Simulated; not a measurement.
# InP: the cost of one run

Program: an electronic-structure code. Level of theory: DFT PBE, scalar-relativistic, plane waves, PAW. These are calculated values, not measurements.

The COD entry's cell or inner coordinates are ideal or old and differ from later refinements, so a difference from it is no clean test against experiment.

## Step 1: The system as given

Symmetry: F-43m, No. 216, cubic system. The conventional cell has a = 5.861 Å, b = 5.861 Å, c = 5.861 Å, α = 90.00°, β = 90.00°, γ = 90.00°. In (site symmetry -43m) has 4 P at 2.54 Å as nearest neighbours. P (site symmetry -43m) is surrounded by 4 In at 2.54 Å.

Structure file:

```
CELL_PARAMETERS angstrom
0.00000 2.93050 2.93050
2.93050 0.00000 2.93050
2.93050 2.93050 0.00000
ATOMIC_POSITIONS crystal
In 0.00000 0.00000 0.00000
P 0.75000 0.75000 0.75000
```

The cell is taken as given, not relaxed at this level.

## Step 2: Zero of energy

Reference values: F = -6353.9810 eV; pressure 3.34 GPa; largest force 0.000 eV/Å; gap on the mesh 0.72 eV. It was computed beforehand with the settings of the runs below.

## Step 3: Next: a strain scan

The cell is strained by ε times the Voigt pattern (0, 0, 0, 0, 1, 0) (xx, yy, zz, yz, xz, xy; engineering shear), with fractional coordinates fixed (clamped ions). The stress on the pattern is the sum of the stress components weighted by it, tension positive.

## Step 4: ε = -0.0400

Contents of input.yaml:

```yaml
crystal:
  lattice:
    - [-0.05861, 2.9305, 2.9305]
    - [2.87189, 0.0, 2.87189]
    - [2.9305, 2.9305, -0.05861]
  atoms:
    - { symbol: In, position: [0.0, 0.0, 0.0] }
    - { symbol: P, position: [0.75, 0.75, 0.75] }
basis:
  ecutwfc: 420
kpoints:
  mp_grid: { grid: [8, 8, 8] }
hamiltonian:
  xc: pbe
scf:
  occupations: { method: gaussian, width: 0.05 }
output:
  forces: true
  stress: true
  eigenvalues: true
```

Command:

```
$ dft run input.yaml --threads 1 --pin off --max-ram 2560MiB --backend cpu --events-out ev --progress --plain --runs-dir out
```

**Question.** How long does this run take on 1 thread of Arm Neoverse V2, shared host, and how much memory does it need?

About 5.2 s, with a peak of 0.36 GiB.
